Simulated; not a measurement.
**SiOs (Pm-3m): elastic constants by finite strains**

Method: r²SCAN, PAW on the program's default frozen-core files (fitted under PBE), scalar-relativistic.

The cell comes from a PAW relaxation under the same functional.

The structure is one entry of a database and needn't be the stable phase.

Launched as:

```sh
dft run input.yaml --threads 1 --pin off --max-ram 2560MiB --backend cpu --events-out ev --progress --plain --runs-dir out
```

Input:

```yaml
crystal:
  lattice:
    - [2.93584666195, 0.0, 0.0]
    - [0.0, 2.93584666195, 0.0]
    - [0.0, 0.0, 2.93584666195]
  atoms:
    - { symbol: Si, position: [0.5, 0.5, 0.5] }
    - { symbol: Os, position: [0.0, 0.0, 0.0] }
kpoints:
  mp_grid: { grid: [14, 14, 14] }
scf:
  occupations: { method: fermi_dirac, width: 0.08 }
hamiltonian:
  xc: r2scan
  pseudopotentials: { kind: paw }
elastic:
  mode: relaxed_ion
  stencil: two_point
  amplitude: 0.005
```

Output:

```
Warning: RAYON_NUM_THREADS=1 ignored (pool sized by the plan → 1); use --threads N
Engine: dft, x86_64-unknown-linux-gnu
Pseudopotentials: kind: paw
Pseudopotential: Si, paw, valence charge 4, recommended cutoff 500 eV (meta_gga), Si.paw
Pseudopotential: Os, paw, valence charge 16, recommended cutoff 500 eV (meta_gga), Os.paw
Functional definition: r2SCAN
  parameter k0 = 0.174
  parameter k1 = 0.065
  parameter a1 = 4.9479
  exchange = r2scan_x(k0 = k0, k1 = k1, a1 = a1)
  correlation = r2scan_c
Crystal: 2 atoms, lattice volume = 25.305 Å³
Basis set: ecut = 500 eV, 619 PW (Γ), exchange–correlation on 96×96×96 points (64 copies of the dense FFT grid, shifted against one another)
Bands: 14, of which v1, the nominal top of the filled ones, is band 10 counted from 1 (9 counted from 0)
Symmetry: 48 space group operations
Space group: Pm-3m (ITA 221), of the structure as read, at distance tolerance 2.9e-5 Å
k-points: 120 of 2744
Non-local potential: Si, projectors of the file, l = 0: 2, l = 1: 2, l = 2: 2
Non-local potential: Os, projectors of the file, l = 0: 3, l = 1: 2, l = 2: 2, l = 3: 1
PAW form: soft (Blöchl's): semilocal exchange-correlation on the pseudo side does not see the compensation charge
PAW frozen core: Si, regenerated for the run's functional (the file was generated under x = pbe(κ = 0.804, μ = 0.2195149727645171), c = pbe(β = 0.06672455060314922))
PAW frozen core: Os, regenerated for the run's functional (the file was generated under x = pbe(κ = 0.804, μ = 0.2195149727645171), c = pbe(β = 0.06672455060314922))
PAW one-centre angular grid: Si, 302 points (default); XC on 160 Gauss nodes
PAW one-centre angular grid: Os, 590 points (default); XC on 160 Gauss nodes
Initial density: superposition of atomic densities (neutral atoms: chi_scale 0, normalization atom), corrected by the library's trained network
Initial wavefunctions: pseudopotential atomic-orbital guess
[... 87 lines left out ...]
  E_aug_tail   = -0.000130  (compensation charges beyond the density's cutoff)
  E_vtau       = 21.032644  (kinetic-family band-sum trace: ∫τ·v_τ [+ j·A + Jᵃ·Aᵃ] dr)
  E_ewald      = -2144.346522
  E_core_change = -0.461446  (= ΣΔE_core)
  E_smearing   = -0.006213  (= −TS)
  E_closure    = 0.000000  (closes the sum)
  Σ components = -12037.395607   (vs F -12037.395607, Δ=0.00e0)
--- Forces (eV/Å), atoms counted from 1 ---
  atom   1  Si     0.00000000    -0.00000000    -0.00000000
  atom   2  Os    -0.00000000     0.00000000     0.00000000
  max |Σ_I F_I| component: 1.17e-29 eV/Å
--- Stress (GPa, compression-positive) ---
       -0.002072       0.000000       0.000000
        0.000000      -0.002072       0.000000
        0.000000       0.000000      -0.002072
  P = ⅓ Tr σ = -0.0021 GPa (-0.021 kbar)
--- Elastic constants: 2 strain directions × 2 members + reference (group order 48) ---
  dense FFT box of the reference and of every strained cell: 24×24×24
  strains applied: 11, 23; error gains: componentwise 1.00 (the most a stress slope's error grows in a printed constant), spectral 1.73 (1 for all six strains in a standard setting)
  C = ∂σ_k/∂η_j (tension-positive GPa; Voigt order 11 22 33 23 13 12):
       619.172    165.365    165.365     -0.000     -0.000     -0.000
       165.365    619.172    165.365     -0.000     -0.000     -0.000
       165.365    165.365    619.172     -0.000     -0.000     -0.000
        -0.000     -0.000     -0.000    105.686      0.000      0.000
        -0.000     -0.000      0.000     -0.000    105.686      0.000
         0.000     -0.000      0.000      0.000      0.000    105.686
  reference stress σ⁰ (GPa):      0.002      0.002      0.002     -0.000     -0.000     -0.000
  C* (energy form; C + prestress term) asymmetry max|C*_kj − C*_jk| = 1.137e-13 GPa — a small one proves nothing (zero by symmetry where the batch's group is 432, −43m or m−3m); a large one is finite-difference/SCF noise where ...
  moduli (Voigt/Reuss/Hill, GPa): K = 316.63/316.63/316.63   G = 154.17/134.41/144.29   E = 375.79   ν = 0.302
  mechanically stable: yes (min eigenvalue of sym C = 105.69 GPa)
  strain η (Voigt 11):  stress-route row diagonal C_11 = 619.17 GPa, energy-path curvature d²(F+E_count+ΔE)/dδ²/Ω₀ = 619.09 GPa
         δ    σ_11 (GPa)             F (eV)   n_scf  n_hpsi   n_pw
    -5.000e-3      -3.1540      -12037.3943738       8   83120    657   relax 0 steps, max|allowed force component| 1.18e-30 eV/Å
     5.000e-3       3.0377      -12037.3944006       8   75358    661   relax 0 steps, max|allowed force component| 2.22e-31 eV/Å
  strain η (Voigt 23):  stress-route row diagonal C_44 = 105.69 GPa, energy-path curvature d²(F+E_count+ΔE)/dδ²/Ω₀ = 105.60 GPa
         δ    σ_23 (GPa)             F (eV)   n_scf  n_hpsi   n_pw
    -5.000e-3      -0.5284      -12037.3954001       8  121735    659   relax 0 steps, max|allowed force component| 1.48e-31 eV/Å
     5.000e-3       0.5284      -12037.3954001       6  107422    659   relax 0 steps, max|allowed force component| 3.94e-31 eV/Å
```

Self-consistency was reached.

Elastic moduli:

Elastic constants of a crystal by Kohn-Sham DFT: slopes of the stress over finite engineering strains of the given cell, Voigt indices, Cartesian axes as in the input; Hill averages of a grain aggregate, Debye temperature from the mean sound speed over directions.

```json
{
  "Bulk modulus": "316.6 GPa",
  "Shear modulus": "144.3 GPa",
  "Young modulus": "375.8 GPa",
  "Poisson ratio": "0.3022",
  "Bulk over shear modulus": "2.194",
  "Elastic anisotropy index": "0.7353",
  "Least young modulus": "285.3 GPa",
  "Largest young modulus": "549.5 GPa",
  "Longitudinal sound speed": "5961 m/s",
  "Transverse sound speed": "3174 m/s",
  "Elastic debye temperature": "447.1 K",
  "Linear compressibility (x, y, z)": "1.053, 1.053, 1.053 1/TPa",
  "Zener ratio": "0.4658",
  "Cauchy pressure": "59.68 GPa"
}
```

Strained cells:

Stress of each strained cell less that at rest, tension positive.

| strain component | strain | stress xx (GPa) | stress yy (GPa) | stress zz (GPa) | stress yz (GPa) | stress xz (GPa) | stress xy (GPa) | relaxation steps |
| --- | --- | --- | --- | --- | --- | --- | --- | --- |
| xx | -0.005 | -3.156 | -0.8398 | -0.8398 | 0 | 0 | 0 | 0 |
| xx | 0.005 | 3.036 | 0.8138 | 0.8138 | 0 | 0 | 0 | 0 |
| yz | -0.005 | -0.007 | -0.0118 | -0.0118 | -0.5284 | 0 | 0 | 0 |
| yz | 0.005 | -0.007 | -0.0118 | -0.0118 | 0.5284 | 0 | 0 | 0 |

**Elastic constants**

```
Pressure at rest         : -0.002 GPa
Least elastic eigenvalue : 105.7 GPa
Elastically stable       : yes
```

```
index  elastic (GPa)
   11          619.2
   12          165.4
   44          105.7
```

Limits of these numbers: frozen-core PAW files fitted under PBE, their cores solved anew for the functional of the run; responses of metals move with mesh and smearing; no spin-orbit coupling on heavy atoms; the softest shear constant rests on one k mesh, and a soft shear can herald a distortion on cooling.

Time and hardware: 70 s on 1 thread of Intel(R) Xeon(R) Platinum 8259CL CPU @ 2.50GHz (Skylake/Cascade Lake), on a shared host, peak memory 0.6 GiB.
